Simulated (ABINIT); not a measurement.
Runs of ABINIT 10.8.3 (patched build) on NdH2. The structure is cubic, space group Fm-3m (No. 225). Conventional cell: a = 5.470 Å, b = 5.470 Å, c = 5.470 Å, α = 90.00°, β = 90.00°, γ = 90.00°. Around Nd (site symmetry m-3m) lie 8 H at 2.37 Å. H (site symmetry -43m) is surrounded by 4 Nd at 2.37 Å. 

```csv
level,potentials or basis,k mesh,mesh quality,gap on the mesh (eV),pressure (GPa),moment (μB)
LDA,JTH PAW LDA v2.0,6 × 6 × 6,not flagged,none,-3.5,3.63
PBEsol,JTH PAW PBE v2.0,5 × 5 × 5,coarse,none,-1.6,3.71
LDA,JTH PAW LDA v2.0,3 × 3 × 3,coarse,none,(c),3.82
LDA,JTH PAW LDA v2.0,5 × 5 × 5,coarse,none,-3.5,3.62
PBEsol,JTH PAW PBE v2.0,6 × 6 × 6,not flagged,none,(a),3.64
PBEsol,JTH PAW PBE v2.0,3 × 3 × 3,coarse,none,-0.3,(b)
```

Alike in all rows: task single point; spin collinear, ferromagnetic start; cell as given; cutoff (eV) 816; smearing fermi-dirac 0.05 eV.

Question: Estimate the missing entries.

Answer: (a) -1.7; (b) 3.95; (c) -2.6.

Caveats: some runs use coarse meshes; the magnetic or orbital state may not be the lowest; spin-orbit coupling is left out, which moves the levels of the heavy elements; without U or exact exchange the f levels are misplaced, which can close gaps and shift moments and volumes; the PAW data sets were made with another functional, which shifts forces and pressure a little (some runs).

A k mesh can miss the band edges, and the runs leave out spin-orbit coupling on Nd.

A gap of «none» marks a metal or a gap under the smearing width.

Runs at the PBE level aren't shown here.

Wall times with 3 atoms in the input: LDA single point (3 runs), 23 to 69 s each; PBEsol single point (3 runs), 62 to 99 s each. They ran on one thread of Arm Neoverse V1. Launch command: `abinit run.abi > log 2>&1`. The times give a sense of scale, and aren't a controlled comparison. The hosts were shared with other jobs.
